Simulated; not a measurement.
An input for the program (CSO):

Contents of input.yaml:

```yaml
crystal:
  lattice:
    - [3.2494702031, 1.8760824964, 1.9961713666]
    - [-3.2494702031, 1.8760824964, 1.9961713666]
    - [0.0, -3.7521649929, 1.9961713666]
  atoms:
    - { symbol: S, position: [0.541004, 0.541004, 0.541004], spin: 0.501, spin_axis: [0.707107, 0.707107, 0.0] }
    - { symbol: O, position: [0.991493, 0.991493, 0.991493] }
    - { symbol: C, position: [0.797703, 0.797703, 0.797703] }
kpoints:
  mp_grid: { grid: [5, 5, 5] }
  band_path:
    path:
      - [0.0, 0.0, 0.0]
      - [0.4276765184, -0.5723234816, 0.4276765184]
      - [0.5, -0.5, 0.5]
      - [0.3553530369, 0.3553530369, 0.3553530369]
      - [0.0, 0.0, 0.0]
      - [0.5, -0.5, 0.0]
      - [0.5723234816, -0.4276765184, -0.4276765184]
      - [0.6446469631, -0.3553530369, -0.3553530369]
    npoints: 8
scf:
  occupations: { method: gaussian, width: 0.025 }
hamiltonian:
  xc: pbesol
  dispersion: d3bj
  pseudopotentials: { kind: all_electron, lapw: { basis_error: 0.001 } }
magnetization:
  noncollinear: true
  spin_orbit: true
output:
  forces: true
  stress: true
  eigenvalues: true
```

Potentials or basis: all-electron LAPW, relativistic spinors.

Launch:

```sh
$ dft run input.yaml --threads 2 --pin off --max-ram 6144MiB --backend cpu --events-out ev --progress --plain --runs-dir out
```

Q: How does this run end?

A: The run stopped without a result. It printed:

Output:

```text
[... 12 lines left out ...]
Error: memory limit exceeded: the `scf loop` phase needs 7.13 GiB against the run's memory maximum of 6.00 GiB; largest carriers: full-potential basis 5.45 GiB, wavefunctions 0.61 GiB, unmodelled-tail allowance 0.30 GiB, full-potential band sums 0.27 GiB, full-potential states 0.17 GiB; a smaller basis.ecutwfc or, where none is typed, a larger hamiltonian.pseudopotentials.lapw.basis_error lowers the `full-potential` rows, and so do fewer k-points and bands; a spill directory would not be enough: with 125 of 125 wavefunction blocks spilled the largest phase would still need 6.54 GiB
with nothing else changed it takes a maximum of at least 7.14 GiB, with nothing to spare, and 7.85 GiB leaves up to a tenth: --max-ram 7.85GiB where that set the maximum, else more of the term that did, and with no share typed, where 7.85 GiB is over 0.88 of the host's memory or its container's limit, a share
```

The PBEsol+D3(BJ) band structure with spin-orbit coupling behind this (3 atoms in its input) lasted 1.4 s of wall time on 2 threads of Arm Neoverse V2. The machine was shared with other jobs. The program was a development build.
